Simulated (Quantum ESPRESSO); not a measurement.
## TiS2 under changes of volume

One of the cells (19.139 Å³/atom); the others are scaled copies at fixed shape and fractional positions:

```
CELL_PARAMETERS angstrom
3.41200 0.00000 0.00000
-1.70600 2.95488 0.00000
0.00000 0.00000 5.69500
ATOMIC_POSITIONS crystal
Ti 0.00000 0.00000 0.00000
S 0.66667 0.33333 0.75000
S 0.33333 0.66667 0.25000
```

| Item | Value |
| --- | --- |
| Program | Quantum ESPRESSO 7.5 |
| Functional | PBE |
| Potentials or basis | SSSP 1.3 efficiency PBE |
| Cutoff | 748 eV |
| Density cutoff | 5987 eV |
| k mesh | 9 × 9 × 5 |
| Occupations | fermi-dirac, width 0.05 eV |
| Spin | no spin polarisation |

```tsv
volume (Å³/atom)	energy over the lowest point (meV/atom)	pressure (GPa)	largest force (eV/Å)
17.991	?	?	?
18.374	11.62	4.6	0.337
18.756	3.25	2.4	0.092
19.139	0.00	0.3	0.136
19.522	1.38	-1.5	0.347
19.905	6.97	-3.2	0.543
20.287	16.35	-4.7	0.725
```

Question: What does the run at 17.991 Å³/atom give?

Answer: Energy over the lowest point 25.65 meV/atom; pressure 7.1 GPa; largest force 0.601 eV/Å.

Worked out: A Birch-Murnaghan fit of order 3 (a polynomial in V^(-2/3)) to the other rows has its minimum at 19.21 Å³/atom with B0 = V·E''(V) = 96 GPa and B' = 4.0 at fixed shape and positions, which overstates the stiffness. It gives 25.67 meV/atom at 17.991 Å³/atom, against the run's 25.65, and -dE/dV = 7.1 GPa, against 7.1.

Energies are extrapolated to zero smearing.

Caveats: this functional lacks dispersion, which binds the layers, so the pressure and a relaxed spacing across them are unreliable (some runs).

Cost: 7 timed runs behind this (PBE single point; inputs of 3 atoms) took 42 to 50 s of wall time each (median 46 s), on one thread of Arm Neoverse V2. Launch command: `OMP_NUM_THREADS=1 pw.x -in pw.in > pw.out`. The hosts were shared with other jobs.
